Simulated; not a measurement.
Space group Cmc2_1 (No. 36). a = 6.596 Å, b = 5.309 Å, c = 5.196 Å, α = 90.00°, β = 90.00°, γ = 90.00°
| atom | site | symmetry | x | y | z |
| --- | --- | --- | --- | --- | --- |
| H | 4a | m.. | 0.5000 | 0.4604 | 0.1925 |
| Br | 4a | m.. | 0.5000 | 0.2630 | 0.9865 |

Equation of state of this HBr structure (not necessarily the ground state), with shape and atoms relaxed at each volume where symmetry leaves them free. Method: DFT PBEsol, scalar-relativistic, plane waves, PAW.

Settings: cutoff 420 eV, Γ-centred mesh 6×6×4 on the computed 4-atom cell, Gaussian smearing of 0.02 eV; no spin polarisation.

```
V (Å³/atom) E − E(largest V) (meV/atom) P (GPa) gap on mesh (eV)
     21.380                         0.46     0.26              4.69
     22.062                        -0.28     0.12              4.73
     22.744                        -0.52     0.01              4.78
     23.427                        -0.40    -0.06              4.83
     24.109                         0.00    -0.12              4.87
```

**Question.** Fit a third-order Birch–Murnaghan equation to E(V).

**Answer.** V0 = 22.82 Å³/atom, B0 = 3 GPa, B0' = 9.1. B0' is unusual or poorly fixed by this range.

The cell holds molecules, and where no dispersion correction was added their binding is poorly described.

Wall times with 4 atoms in the input, where recorded: PBEsol cell relaxation, 7.9 s on 2 threads of AMD EPYC 9R45 (Zen 5); PBEsol fixed-volume relaxation (4 runs), 35 to 39 s each on one thread of Arm Neoverse V1. This isn't a like-for-like benchmark. The hosts were shared, so the times are rough. The program was a development build.
